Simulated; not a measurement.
# ZrSeS: the cell at several levels of theory, part 2 of 3

Plane waves. Earlier steps stand in the parts before.

## 3. Relaxing with r2SCAN+rVV10

The cell of step 2 is the starting point.

File input.yaml:

```yaml
crystal:
  lattice:
    - [3.6857623727, 0.0, 0.0]
    - [-1.8428811863, 3.1919638471, 0.0]
    - [0.0, 0.0, 5.887857282]
  atoms:
    - { symbol: Zr, position: [0.6666666667, 0.3333333333, 0.0135983835] }
    - { symbol: Se, position: [0.3333333333, 0.6666666667, 0.7338587015] }
    - { symbol: S, position: [0.0, 0.0, 0.252542925] }
kpoints:
  mp_grid: { grid: [12, 12, 4] }
hamiltonian:
  xc: r2scan
  dispersion: rvv10
scf:
  occupations: { method: fermi_dirac, width: 0.02 }
relax:
  f_tol: 0.005
  cell: {}
```

On the command line:

```
> dft run input.yaml --threads 2 --pin off --max-ram 2211MiB --backend cpu --events-out ev --progress --plain --runs-dir out
```

Standard output:

```text
Warning: RAYON_NUM_THREADS=2 ignored (pool sized by the plan → 2); use --threads N
Engine: dft, aarch64-unknown-linux-gnu
Pseudopotentials: kind: paw
Pseudopotential: Zr, paw, valence charge 12, recommended cutoff 500 eV (meta_gga), Zr.paw
Pseudopotential: Se, paw, valence charge 16, recommended cutoff 500 eV (meta_gga), Se.paw
Pseudopotential: S, paw, valence charge 6, recommended cutoff 500 eV (meta_gga), S.paw
Functional definition: r2SCAN+rVV10
  parameter k0 = 0.174
  parameter k1 = 0.065
  parameter a1 = 4.9479
  exchange = r2scan_x(k0 = k0, k1 = k1, a1 = a1)
  correlation = r2scan_c + rvv10(11.95, 0.0093)
Crystal: 3 atoms, lattice volume = 69.270 Å³
Basis set: ecut = 500 eV, 1785 PW (Γ), exchange–correlation on 128×128×200 points (64 copies of the dense FFT grid, shifted against one another)
Bands: 21, of which v1, the nominal top of the filled ones, is band 17 counted from 1 (16 counted from 0)
Symmetry: 6 space group operations
Space group: P3m1 (ITA 156), of the structure as read, at distance tolerance 4.1e-5 Å
k-points: 69 of 576 (time reversal used)
Non-local potential: Zr, projectors of the file, l = 0: 3, l = 1: 2, l = 2: 2, l = 3: 2
Non-local potential: Se, projectors of the file, l = 0: 2, l = 1: 2, l = 2: 3, l = 3: 1
Non-local potential: S, projectors of the file, l = 0: 2, l = 1: 2, l = 2: 2
PAW form: soft (Blöchl's): semilocal exchange-correlation on the pseudo side does not see the compensation charge
rVV10 density: all electrons in the spheres
PAW frozen core: Zr, regenerated for the run's functional (the file was generated under x = pbe(κ = 0.804, μ = 0.2195149727645171), c = pbe(β = 0.06672455060314922))
PAW frozen core: Se, regenerated for the run's functional (the file was generated under x = pbe(κ = 0.804, μ = 0.2195149727645171), c = pbe(β = 0.06672455060314922))
PAW frozen core: S, regenerated for the run's functional (the file was generated under x = pbe(κ = 0.804, μ = 0.2195149727645171), c = pbe(β = 0.06672455060314922))
PAW one-centre angular grid: Zr, 590 points (default); XC on 160 Gauss nodes
PAW one-centre angular grid: Se, 590 points (default); XC on 160 Gauss nodes
PAW one-centre angular grid: S, 302 points (default); XC on 160 Gauss nodes
Initial density: superposition of atomic densities (neutral atoms: chi_scale 0, normalization atom), corrected by the library's trained network
Initial wavefunctions: pseudopotential atomic-orbital guess
Functional: x = r2scan, c = r2scan + rvv10(b = 11.95, C = 0.0093); τ floored in thin density (d = 2e-4 eV/Å³)
SCF iter   1: F=—  HF=-10580.671269 eV  |F-HF|=—  |Δ(HF+E_count)|=         —  Δρ=9.38e-3  dr2=1.71e-1  dr2_τ=2.74e-2  ethr=1.77e-3  ⟨swp⟩=6.0  Hψ=6629  notcnv=0
preconditioner: auto → Resta (q_TF=auto, 2.423 Å⁻¹)  ε∞=5.5  [insulator: Δε(μ)=0.885 eV  Ē_g=8.404 eV  σ=0.020 eV  W_gap=1.00  n_scr=22 (ndim 8)  ℏωp=17.8 eV  f_vac=0.019  D(μ)=0.00/eV (n_scr^D=0)  ε∞_Penn≈5.5]
SCF iter   2: F=—  HF=-10580.674702 eV  |F-HF|=—  |Δ(HF+E_count)|=   3.43e-3  Δρ=3.56e-3  dr2=1.16e-2  dr2_τ=2.68e-3  ethr=5.04e-4  ⟨swp⟩=2.8  Hψ=2858  notcnv=0
SCF iter   3: F=—  HF=-10580.674615 eV  |F-HF|=—  |Δ(HF+E_count)|=   8.61e-5  Δρ=1.56e-3  dr2=1.31e-3  dr2_τ=7.90e-5  ethr=3.41e-5  ⟨swp⟩=2.3  Hψ=2881  notcnv=0
SCF iter   4: F=—  HF=-10580.674862 eV  |F-HF|=—  |Δ(HF+E_count)|=   2.47e-4  Δρ=5.02e-4  dr2=1.53e-4  dr2_τ=7.02e-6  ethr=3.84e-6  ⟨swp⟩=2.5  Hψ=2209  notcnv=0
SCF iter   5: F=—  HF=-10580.674885 eV  |F-HF|=—  |Δ(HF+E_count)|=   2.27e-5  Δρ=1.04e-4  dr2=1.05e-5  dr2_τ=9.34e-7  ethr=4.50e-7  ⟨swp⟩=3.0  Hψ=2584  notcnv=0
SCF iter   6: F=—  HF=-10580.674890 eV  |F-HF|=—  |Δ(HF+E_count)|=   4.68e-6  Δρ=3.51e-5  dr2=9.22e-7  dr2_τ=8.15e-8  ethr=3.08e-8  ⟨swp⟩=2.0  Hψ=1863  notcnv=0
SCF iter   7: F=-10580.674890 eV  HF=-10580.674890 eV  |F-HF|=9.48e-10  |Δ(HF+E_count)|=   4.35e-7  Δρ=7.29e-6  dr2=4.25e-8  dr2_τ=3.05e-9  ethr=2.94e-10  ⟨swp⟩=5.0  Hψ=5528  notcnv=0
SCF 1 converged in 7 iterations: F = -10580.674890 eV  dr2 = 4.25e-8
relax step   1: F+E_penalty+E_count = -10580.67489000 eV  Δ(F+E_penalty+E_count) = +0.000e0 eV  max|allowed force component| = 1.827e-1 eV/Å  Δτ_max = 0.0000 Å  P = +1.516 GPa  Ω = 69.270 Å³  (7 SCF iters, dr2 threshold 1.00e-7 eV, accepted)
Crystal: 3 atoms, lattice volume = 77.280 Å³
Basis set: ecut = 500 eV, 1949 PW (Γ), exchange–correlation on 128×128×200 points (64 copies of the dense FFT grid, shifted against one another)
rVV10 density: all electrons in the spheres
Initial density: handed on by an earlier stage of this run
Initial wavefunctions: those handed on with the density
iter 1 solved again at ethr=9.72e-4 eV; its pass at ethr=3.10e-3 eV (dr2=3.31e-1 eV) is discarded
SCF iter   1: F=—  HF=-10580.157294 eV  |F-HF|=—  |Δ(HF+E_count)|=         —  Δρ=1.47e-2  dr2=3.34e-1  dr2_τ=2.95e-1  ethr=9.72e-4  ⟨swp⟩=1.0  Hψ=8980  notcnv=0
automatic band count: iteration 1 solves 20 bands in place of 21: the levels show a gap, and the empty bands left out lie too high to hold charge; the band table lists the bands solved (type scf.n_extra_bands for more)
preconditioner: auto → Resta (q_TF=auto, 2.379 Å⁻¹)  ε∞=6.0  [insulator: Δε(μ)=1.383 eV  Ē_g=7.587 eV  σ=0.020 eV  W_gap=1.00  n_scr=22 (ndim 8)  ℏωp=16.9 eV  f_vac=0.112  D(μ)=0.00/eV (n_scr^D=0)  ε∞_Penn≈6.0]
SCF iter   2: F=—  HF=-10580.625662 eV  |F-HF|=—  |Δ(HF+E_count)|=   4.68e-1  Δρ=7.09e-3  dr2=7.66e-2  dr2_τ=1.85e-3  ethr=9.72e-4  ⟨swp⟩=2.0  Hψ=2139  notcnv=0
SCF iter   3: F=—  HF=-10580.610621 eV  |F-HF|=—  |Δ(HF+E_count)|=   1.50e-2  Δρ=1.73e-3  dr2=4.79e-3  dr2_τ=5.01e-4  ethr=2.25e-4  ⟨swp⟩=2.0  Hψ=2553  notcnv=0
SCF iter   4: F=—  HF=-10580.610875 eV  |F-HF|=—  |Δ(HF+E_count)|=   2.54e-4  Δρ=1.05e-3  dr2=1.43e-3  dr2_τ=1.83e-5  ethr=1.41e-5  ⟨swp⟩=2.0  Hψ=2699  notcnv=0
SCF iter   5: F=—  HF=-10580.611146 eV  |F-HF|=—  |Δ(HF+E_count)|=   2.70e-4  Δρ=3.90e-4  dr2=3.05e-4  dr2_τ=1.09e-5  ethr=4.21e-6  ⟨swp⟩=2.0  Hψ=2461  notcnv=0
SCF iter   6: F=—  HF=-10580.611155 eV  |F-HF|=—  |Δ(HF+E_count)|=   9.18e-6  Δρ=1.12e-4  dr2=1.93e-5  dr2_τ=9.98e-7  ethr=8.96e-7  ⟨swp⟩=2.0  Hψ=2052  notcnv=0
SCF iter   7: F=—  HF=-10580.611164 eV  |F-HF|=—  |Δ(HF+E_count)|=   8.91e-6  Δρ=3.74e-5  dr2=8.42e-7  dr2_τ=5.87e-8  ethr=5.67e-8  ⟨swp⟩=2.0  Hψ=2361  notcnv=0
SCF iter   8: F=-10580.611164 eV  HF=-10580.611164 eV  |F-HF|=2.30e-9  |Δ(HF+E_count)|=   4.30e-7  Δρ=7.79e-6  dr2=7.24e-8  dr2_τ=8.50e-9  ethr=8.82e-10  ⟨swp⟩=4.8  Hψ=5426  notcnv=0
SCF 2 converged in 8 iterations: F = -10580.611164 eV  dr2 = 7.24e-8
relax step   2: F+E_penalty+E_count = -10580.61116426 eV  Δ(F+E_penalty+E_count) = +6.373e-2 eV  max|allowed force component| = 7.743e-1 eV/Å  Δτ_max = 0.1784 Å  P = +0.187 GPa  Ω = 77.280 Å³  energy of the carried Pulay correction = -1.587e-3 eV  (8 SCF iters, dr2 threshold 3.00e-7 eV, rejected (line search))
Crystal: 3 atoms, lattice volume = 72.737 Å³
Basis set: ecut = 500 eV, 1809 PW (Γ), exchange–correlation on 128×128×200 points (64 copies of the dense FFT grid, shifted against one another)
rVV10 density: all electrons in the spheres
iter 1 solved again at ethr=4.10e-4 eV; its pass at ethr=3.10e-3 eV (dr2=1.39e-1 eV) is discarded
SCF iter   1: F=—  HF=-10580.767419 eV  |F-HF|=—  |Δ(HF+E_count)|=         —  Δρ=9.18e-3  dr2=1.41e-1  dr2_τ=1.02e-1  ethr=4.10e-4  ⟨swp⟩=1.0  Hψ=8961  notcnv=0
preconditioner: auto → Resta (q_TF=auto, 2.404 Å⁻¹)  ε∞=5.7  [insulator: Δε(μ)=0.793 eV  Ē_g=8.021 eV  σ=0.020 eV  W_gap=1.00  n_scr=22 (ndim 8)  ℏωp=17.4 eV  f_vac=0.026  D(μ)=0.00/eV (n_scr^D=0)  ε∞_Penn≈5.7]
SCF iter   2: F=—  HF=-10580.695476 eV  |F-HF|=—  |Δ(HF+E_count)|=   7.19e-2  Δρ=4.31e-3  dr2=1.65e-2  dr2_τ=1.19e-3  ethr=4.10e-4  ⟨swp⟩=2.0  Hψ=2200  notcnv=0
SCF iter   3: F=—  HF=-10580.693699 eV  |F-HF|=—  |Δ(HF+E_count)|=   1.78e-3  Δρ=1.45e-3  dr2=2.45e-3  dr2_τ=1.99e-4  ethr=4.87e-5  ⟨swp⟩=2.7  Hψ=2675  notcnv=0
SCF iter   4: F=—  HF=-10580.693940 eV  |F-HF|=—  |Δ(HF+E_count)|=   2.41e-4  Δρ=5.82e-4  dr2=3.33e-4  dr2_τ=4.86e-6  ethr=7.20e-6  ⟨swp⟩=2.0  Hψ=2829  notcnv=0
SCF iter   5: F=—  HF=-10580.694012 eV  |F-HF|=—  |Δ(HF+E_count)|=   7.22e-5  Δρ=1.92e-4  dr2=3.91e-5  dr2_τ=2.62e-6  ethr=9.79e-7  ⟨swp⟩=2.0  Hψ=2553  notcnv=0
SCF iter   6: F=—  HF=-10580.694012 eV  |F-HF|=—  |Δ(HF+E_count)|=   2.62e-7  Δρ=5.72e-5  dr2=3.06e-6  dr2_τ=1.82e-7  ethr=1.15e-7  ⟨swp⟩=2.0  Hψ=2554  notcnv=0
SCF iter   7: F=—  HF=-10580.694017 eV  |F-HF|=—  |Δ(HF+E_count)|=   4.59e-6  Δρ=1.76e-5  dr2=2.03e-7  dr2_τ=1.82e-8  ethr=8.99e-9  ⟨swp⟩=2.0  Hψ=2010  notcnv=0
SCF iter   8: F=—  HF=-10580.694017 eV  |F-HF|=—  |Δ(HF+E_count)|=   8.29e-8  Δρ=3.58e-6  dr2=1.08e-8  dr2_τ=3.85e-10  ethr=5.97e-10  ⟨swp⟩=2.0  Hψ=2208  notcnv=0
SCF iter   9: F=—  HF=-10580.694017 eV  |F-HF|=—  |Δ(HF+E_count)|=   6.38e-9  Δρ=8.45e-7  dr2=6.72e-10  dr2_τ=2.22e-11  ethr=3.17e-11  ⟨swp⟩=2.0  Hψ=2262  notcnv=0
SCF iter  10: F=—  HF=-10580.694017 eV  |F-HF|=—  |Δ(HF+E_count)|=  2.47e-10  Δρ=1.78e-7  dr2=3.30e-11  dr2_τ=1.32e-12  ethr=1.98e-12  ⟨swp⟩=2.0  Hψ=1994  notcnv=0
SCF iter  11: F=-10580.694017 eV  HF=-10580.694017 eV  |F-HF|=7.28e-12  |Δ(HF+E_count)|=  1.09e-11  Δρ=4.27e-8  dr2=1.83e-12  dr2_τ=2.19e-13  ethr=1.00e-12  ⟨swp⟩=5.7  Hψ=6197  notcnv=0
SCF 3 converged in 11 iterations: F = -10580.694017 eV  dr2 = 1.83e-12
relax step   3: F+E_penalty+E_count = -10580.69401715 eV  Δ(F+E_penalty+E_count) = -1.913e-2 eV  max|allowed force component| = 5.707e-2 eV/Å  Δτ_max = 0.0636 Å  P = -0.003 GPa  Ω = 72.737 Å³  energy of the carried Pulay correction = -7.088e-4 eV  (11 SCF iters, accepted)
Crystal: 3 atoms, lattice volume = 72.585 Å³
rVV10 density: all electrons in the spheres
iter 1 solved again at ethr=1.50e-6 eV; its pass at ethr=3.10e-3 eV (dr2=5.11e-4 eV) is discarded
SCF iter   1: F=—  HF=-10580.694441 eV  |F-HF|=—  |Δ(HF+E_count)|=         —  Δρ=4.62e-4  dr2=4.53e-4  dr2_τ=2.48e-4  ethr=1.50e-6  ⟨swp⟩=2.0  Hψ=8117  notcnv=0
automatic band count: iteration 1 solves 20 bands in place of 21: the levels show a gap, and the empty bands left out lie too high to hold charge; the band table lists the bands solved (type scf.n_extra_bands for more)
preconditioner: auto → Resta (q_TF=auto, 2.404 Å⁻¹)  ε∞=6.3  [insulator: Δε(μ)=0.911 eV  Ē_g=7.551 eV  σ=0.020 eV  W_gap=1.00  n_scr=22 (ndim 8)  ℏωp=17.4 eV  f_vac=0.032  D(μ)=0.00/eV (n_scr^D=0)  ε∞_Penn≈6.3]
SCF iter   2: F=—  HF=-10580.694568 eV  |F-HF|=—  |Δ(HF+E_count)|=   1.27e-4  Δρ=1.94e-4  dr2=3.80e-5  dr2_τ=4.65e-6  ethr=1.33e-6  ⟨swp⟩=2.0  Hψ=1794  notcnv=0
SCF iter   3: F=—  HF=-10580.694567 eV  |F-HF|=—  |Δ(HF+E_count)|=   1.31e-6  Δρ=8.25e-5  dr2=7.75e-6  dr2_τ=3.72e-7  ethr=1.12e-7  ⟨swp⟩=2.0  Hψ=1910  notcnv=0
SCF iter   4: F=—  HF=-10580.694568 eV  |F-HF|=—  |Δ(HF+E_count)|=   1.22e-6  Δρ=2.90e-5  dr2=8.34e-7  dr2_τ=1.71e-8  ethr=2.28e-8  ⟨swp⟩=2.0  Hψ=2226  notcnv=0
SCF iter   5: F=-10580.694568 eV  HF=-10580.694568 eV  |F-HF|=4.67e-8  |Δ(HF+E_count)|=   1.77e-7  Δρ=9.95e-6  dr2=9.85e-8  dr2_τ=6.09e-9  ethr=8.01e-10  ⟨swp⟩=4.6  Hψ=5219  notcnv=0
SCF 4 converged in 5 iterations: F = -10580.694568 eV  dr2 = 9.85e-8
relax step   4: F+E_penalty+E_count = -10580.69456795 eV  Δ(F+E_penalty+E_count) = -5.508e-4 eV  max|allowed force component| = 7.217e-3 eV/Å  Δτ_max = 0.0043 Å  P = +0.020 GPa  Ω = 72.585 Å³  energy of the carried Pulay correction = -6.785e-4 eV  (5 SCF iters, dr2 threshold 2.72e-7 eV, accepted)
Crystal: 3 atoms, lattice volume = 72.647 Å³
rVV10 density: all electrons in the spheres
iter 1 solved again at ethr=2.36e-8 eV; its pass at ethr=3.10e-3 eV (dr2=8.02e-6 eV) is discarded
SCF iter   1: F=—  HF=-10580.694531 eV  |F-HF|=—  |Δ(HF+E_count)|=         —  Δρ=8.74e-5  dr2=8.32e-6  dr2_τ=2.55e-5  ethr=2.36e-8  ⟨swp⟩=3.2  Hψ=8810  notcnv=0
automatic band count: iteration 1 solves 20 bands in place of 21: the levels show a gap, and the empty bands left out lie too high to hold charge; the band table lists the bands solved (type scf.n_extra_bands for more)
preconditioner: auto → Resta (q_TF=auto, 2.404 Å⁻¹)  ε∞=6.3  [insulator: Δε(μ)=0.909 eV  Ē_g=7.554 eV  σ=0.020 eV  W_gap=1.00  n_scr=22 (ndim 8)  ℏωp=17.4 eV  f_vac=0.033  D(μ)=0.00/eV (n_scr^D=0)  ε∞_Penn≈6.3]
SCF iter   2: F=—  HF=-10580.694561 eV  |F-HF|=—  |Δ(HF+E_count)|=   2.93e-5  Δρ=5.30e-5  dr2=2.02e-6  dr2_τ=1.62e-7  ethr=2.36e-8  ⟨swp⟩=2.0  Hψ=2553  notcnv=0
SCF iter   3: F=—  HF=-10580.694561 eV  |F-HF|=—  |Δ(HF+E_count)|=   2.75e-7  Δρ=2.51e-5  dr2=5.30e-7  dr2_τ=2.51e-8  ethr=5.93e-9  ⟨swp⟩=2.6  Hψ=1934  notcnv=0
SCF iter   4: F=—  HF=-10580.694561 eV  |F-HF|=—  |Δ(HF+E_count)|=   1.97e-7  Δρ=4.85e-6  dr2=1.84e-8  dr2_τ=1.16e-9  ethr=6.90e-11  ⟨swp⟩=3.3  Hψ=6484  notcnv=0
SCF iter   5: F=-10580.694561 eV  HF=-10580.694561 eV  |F-HF|=1.86e-10  |Δ(HF+E_count)|=   2.96e-9  Δρ=2.49e-6  dr2=4.28e-9  dr2_τ=2.98e-10  ethr=5.41e-11  ⟨swp⟩=4.0  Hψ=5096  notcnv=0
SCF 5 converged in 5 iterations: F = -10580.694561 eV  dr2 = 4.28e-9
relax step   5: F+E_penalty+E_count = -10580.69456118 eV  Δ(F+E_penalty+E_count) = +6.765e-6 eV  max|allowed force component| = 1.785e-2 eV/Å  Δτ_max = 0.0007 Å  P = -0.081 GPa  Ω = 72.647 Å³  energy of the carried Pulay correction = -6.909e-4 eV  (5 SCF iters, dr2 threshold 2.35e-8 eV, accepted)
Crystal: 3 atoms, lattice volume = 72.649 Å³
rVV10 density: all electrons in the spheres
iter 1 solved again at ethr=2.42e-8 eV; its pass at ethr=3.10e-3 eV (dr2=8.22e-6 eV) is discarded
SCF iter   1: F=—  HF=-10580.694580 eV  |F-HF|=—  |Δ(HF+E_count)|=         —  Δρ=1.11e-4  dr2=7.55e-6  dr2_τ=1.82e-5  ethr=2.42e-8  ⟨swp⟩=2.0  Hψ=7982  notcnv=0
automatic band count: iteration 1 solves 20 bands in place of 21: the levels show a gap, and the empty bands left out lie too high to hold charge; the band table lists the bands solved (type scf.n_extra_bands for more)
preconditioner: auto → Resta (q_TF=auto, 2.404 Å⁻¹)  ε∞=6.3  [insulator: Δε(μ)=0.908 eV  Ē_g=7.556 eV  σ=0.020 eV  W_gap=1.00  n_scr=22 (ndim 8)  ℏωp=17.4 eV  f_vac=0.034  D(μ)=0.00/eV (n_scr^D=0)  ε∞_Penn≈6.3]
SCF iter   2: F=—  HF=-10580.694590 eV  |F-HF|=—  |Δ(HF+E_count)|=   9.90e-6  Δρ=5.23e-5  dr2=1.28e-6  dr2_τ=8.02e-8  ethr=2.22e-8  ⟨swp⟩=2.0  Hψ=1932  notcnv=0
SCF iter   3: F=—  HF=-10580.694590 eV  |F-HF|=—  |Δ(HF+E_count)|=   1.31e-7  Δρ=1.15e-5  dr2=1.15e-7  dr2_τ=1.60e-8  ethr=3.76e-9  ⟨swp⟩=2.0  Hψ=2484  notcnv=0
SCF iter   4: F=-10580.694590 eV  HF=-10580.694590 eV  |F-HF|=2.27e-9  |Δ(HF+E_count)|=   5.09e-8  Δρ=4.52e-6  dr2=1.64e-8  dr2_τ=3.66e-10  ethr=5.86e-11  ⟨swp⟩=5.0  Hψ=5509  notcnv=0
SCF 6 converged in 4 iterations: F = -10580.694590 eV  dr2 = 1.64e-8
relax step   6: F+E_penalty+E_count = -10580.69458986 eV  Δ(F+E_penalty+E_count) = -2.867e-5 eV  max|allowed force component| = 1.323e-3 eV/Å  Δτ_max = 0.0016 Å  P = +0.002 GPa  Ω = 72.649 Å³  energy of the carried Pulay correction = -6.914e-4 eV  (4 SCF iters, dr2 threshold 1.99e-8 eV, accepted)
rVV10 density: all electrons in the spheres
Initial wavefunctions: pseudopotential atomic-orbital guess (no wavefunctions were taken with the density)
iter 1 solved again at ethr=1.68e-7 eV; its pass at ethr=3.10e-3 eV (dr2=5.70e-5 eV) is discarded
SCF iter   1: F=—  HF=-10580.695278 eV  |F-HF|=—  |Δ(HF+E_count)|=         —  Δρ=9.78e-5  dr2=5.54e-7  dr2_τ=5.06e-6  ethr=1.68e-7  ⟨swp⟩=3.2  Hψ=10745  notcnv=0
preconditioner: auto → Resta (q_TF=auto, 2.404 Å⁻¹)  ε∞=5.6  [insulator: Δε(μ)=0.909 eV  Ē_g=8.111 eV  σ=0.020 eV  W_gap=1.00  n_scr=22 (ndim 8)  ℏωp=17.4 eV  f_vac=0.034  D(μ)=0.00/eV (n_scr^D=0)  ε∞_Penn≈5.6]
SCF iter   2: F=—  HF=-10580.695307 eV  |F-HF|=—  |Δ(HF+E_count)|=   2.89e-5  Δρ=5.10e-5  dr2=1.59e-7  dr2_τ=5.41e-7  ethr=1.63e-9  ⟨swp⟩=2.0  Hψ=2622  notcnv=0
SCF iter   3: F=—  HF=-10580.695310 eV  |F-HF|=—  |Δ(HF+E_count)|=   3.54e-6  Δρ=2.63e-6  dr2=8.05e-9  dr2_τ=1.62e-9  ethr=4.67e-10  ⟨swp⟩=2.0  Hψ=2622  notcnv=0
SCF iter   4: F=—  HF=-10580.695310 eV  |F-HF|=—  |Δ(HF+E_count)|=  8.26e-10  Δρ=1.11e-6  dr2=7.27e-10  dr2_τ=1.45e-10  ethr=2.37e-11  ⟨swp⟩=2.0  Hψ=2553  notcnv=0
SCF iter   5: F=—  HF=-10580.695310 eV  |F-HF|=—  |Δ(HF+E_count)|=   1.18e-9  Δρ=2.76e-7  dr2=6.96e-11  dr2_τ=6.82e-12  ethr=2.14e-12  ⟨swp⟩=2.0  Hψ=2208  notcnv=0
SCF iter   6: F=-10580.695310 eV  HF=-10580.695310 eV  |F-HF|=3.64e-12  |Δ(HF+E_count)|=  6.55e-11  Δρ=1.09e-7  dr2=1.03e-11  dr2_τ=7.43e-13  ethr=1.00e-12  ⟨swp⟩=6.0  Hψ=6782  notcnv=0
SCF 7 converged in 6 iterations: F = -10580.695310 eV  dr2 = 1.03e-11
relax step   7: F+E_penalty+E_count = -10580.69531023 eV  Δ(F+E_penalty+E_count) = -7.204e-4 eV  max|allowed force component| = 1.357e-3 eV/Å  Δτ_max = 0.0000 Å  P = +0.005 GPa  Ω = 72.649 Å³  stress off target by 7.13e-3 GPa  SCF on the basis re-selected at this cell (its energy is not comparable with the rows above)  (6 SCF iters)
basis re-selected at this cell: Δ(F+E_penalty+E_count) = -7.204e-4 eV, ΔP = +0.003 GPa vs the last step (what re-selecting the basis moved, of the pressure what is left beyond the Pulay correction that the steps carried, after the strain that the cell walked since its last selection, with what the two solves' SCF thresholds leave and, on support functions, any second-order correction that the steps lacked; it is no measure of the basis error at this ecutwfc). This SCF's stress stands 7.13e-3 GPa from its target on what of the cell is left free (relax.cell.stress_tol is 5.00e-2 GPa) and its largest allowed force component is 1.36e-3 eV/Å (relax.f_tol is 5.00e-3 eV/Å): within both
SCF converged after 6 iterations
Free energy (F): -10580.695310 eV
Harris-Foulkes:  -10580.695310 eV  (|F-HF|=3.64e-12)
Internal energy: -10580.695310 eV  (E = F + TS)
E sigma→0 (E₀):  -10580.695310 eV
Fermi energy:    8.223647 eV
--- Per-component energies (eV) ---
  E_band       = -560.730809
  E_kinetic    = 557.336697
  E_local      = -3835.616662  (includes V_loc(G=0)·N_el)
  E_nonlocal   = -490.247120
  E_hartree    = 1737.493618
  E_xc         = -343.581381
  E_vxc        = -411.765163  (∫ρ·V_xc dr)
  E_paw        = -5504.255711  (= ΣΔE_a)
  E_vpaw       = 122.705930  (= ΣTr[D̂ρ^β])
  E_aug_tail   = -0.000203  (compensation charges beyond the density's cutoff)
  E_vtau       = 21.868542  (kinetic-family band-sum trace: ∫τ·v_τ [+ j·A + Jᵃ·Aᵃ] dr)
  E_ewald      = -2699.785269
  E_core_change = -2.039279  (= ΣΔE_core)
  E_smearing   = -0.000000  (= −TS)
  E_closure    = 0.000000  (closes the sum)
  Σ components = -10580.695310   (vs F -10580.695310, Δ=0.00e0)
--- Forces (eV/Å), atoms counted from 1 ---
  atom   1  Zr    -0.00000000    -0.00000000    -0.00108438
  atom   2  Se     0.00000000     0.00000000     0.00135575
  atom   3  S     -0.00000000    -0.00000000    -0.00027417
  max |Σ_I F_I| component: 2.80e-6 eV/Å
--- Stress (GPa, compression-positive) ---
        0.003407      -0.000000      -0.000000
       -0.000000       0.003407       0.000000
       -0.000000       0.000000       0.007129
  P = ⅓ Tr σ = 0.0046 GPa (0.046 kbar)
--- Relaxed structure (6 steps of the walk, 5 accepted, 1 SCFs on fresh bases) ---
  F+E_penalty+E_count = -10580.69531023 eV   max|allowed force component| = 1.357e-3 eV/Å   (the final SCF, on the basis selected at the relaxed cell)
  cell:  # Å, volume = 72.6494 Å³
    - [3.7307705674982565, -2.9220027817097694e-11, 1.0716311203995446e-32]
    - [-1.865385283723823, 3.230942087159387, -1.513771020697278e-32]
    - [1.7118876524748532e-32, -1.803924623038018e-32, 6.0270398200797874]
  atoms:
    - { symbol: Zr, position: [0.6666666666666667, 0.33333333333333326, 0.012778226884568802] }
    - { symbol: Se, position: [0.3333333333333333, 0.6666666666666666, 0.7440943551926863] }
    - { symbol: S, position: [3.189525025238715e-34, 4.860467225572055e-35, 0.2431274279227448] }
```

Wall time 76 s (2 threads of Arm Neoverse V2, shared host); peak memory 0.63 GiB.

Ionic steps:

| step | energy change (meV/atom) | largest force (eV/Å) | pressure (GPa) | volume (Å³/atom) |
| --- | --- | --- | --- | --- |
| 1 | 0.0 | 0.1827 | 1.52 | 23.090 |
| 2* | 21.2 | 0.7743 | 0.19 | 25.760 |
| 3 | -6.4 | 0.0571 | 0.00 | 24.246 |
| 4 | -6.6 | 0.0072 | 0.02 | 24.195 |
| 5 | -6.6 | 0.0179 | -0.08 | 24.216 |
| 6 | -6.6 | 0.0013 | 0.00 | 24.216 |
| 7 | -6.8 | 0.0014 | 0.00 | 24.216 |

A star marks a trial step that the optimiser took back.

Step 7 solves the same cell on a plane-wave basis chosen anew, so the energy can jump there without a move.

The table lists every geometry solved, with passes on a fresh basis, whose energies don't compare exactly with the rows above.

```
                       before   after   change
                a (Å)   3.686   3.731  +1.22 %
                c (Å)   5.888   6.027  +2.36 %
     volume (Å³/atom)  23.090  24.216  +4.88 %
shortest distance (Å)   2.551   2.563  +0.46 %
          space group    P3m1    P3m1     same
```

(Part 2 of 3 ends here.)
